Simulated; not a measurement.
## Magnetic orders of KVF3

The calculation used DFT PBE, scalar-relativistic, plane waves, PAW.

```
CELL_PARAMETERS angstrom
4.13100 0.00000 0.00000
0.00000 4.13100 0.00000
0.00000 0.00000 4.13100
ATOMIC_POSITIONS crystal
K 0.00000 0.00000 0.00000
V 0.50000 0.50000 0.50000
F 0.50000 0.50000 0.00000
F 0.00000 0.50000 0.50000
F 0.50000 0.00000 0.50000
```

The plane-wave cutoff is 420 eV. The Γ-centred k-mesh is 8×8×8, the occupation rule is Gaussian smearing, 0.02 eV and the list of starting moments (μB, in atom order) is 0 2 0 0 0. The check for lower electronic states after the SCF is on.

Each order was relaxed in cell and atoms. A propagation vector, in units of the reciprocal vectors, doubles the cell, which takes an equally dense mesh. Site moments are spin moments in atom-centred spheres that scale with the neighbour distance. The states are those that the runs reached from these starts; a lower one can exist.

Problem. Starts tried: no spin; ferromagnetic; antiferromagnetic, doubled cell, propagation vector (1/2, 1/2, 1/2). Which state comes out lowest, and what are the moments?

Solution. The lowest state is antiferromagnetic, reached from the start “antiferromagnetic, doubled cell, propagation vector (1/2, 1/2, 1/2)”, with site moments (μB) V +2.20, V -2.20.

```json
{"start": "no spin", "ends": "non-magnetic", "energy above lowest (meV/atom)": "320", "site moments (μB)": "none over 0.05", "gap on mesh (eV)": "metal", "volume (Å³/atom)": "13.88"}
{"start": "ferromagnetic", "ends": "ferromagnetic", "energy above lowest (meV/atom)": "12.6", "site moments (μB)": "V +2.24", "gap on mesh (eV)": "0.80", "volume (Å³/atom)": "14.62"}
{"start": "antiferromagnetic, doubled cell, propagation vector (1/2, 1/2, 1/2)", "ends": "antiferromagnetic", "energy above lowest (meV/atom)": "0.00", "site moments (μB)": "V +2.20, V -2.20", "gap on mesh (eV)": "1.43", "volume (Å³/atom)": "14.50"}
```

Symmetry holds off the tilts and polar distortions that many cubic perovskites undergo.

Cost: 3 runs of about 1.5 core-minutes in all, on Intel Xeon 6975P-C (Granite Rapids) (shared hosts).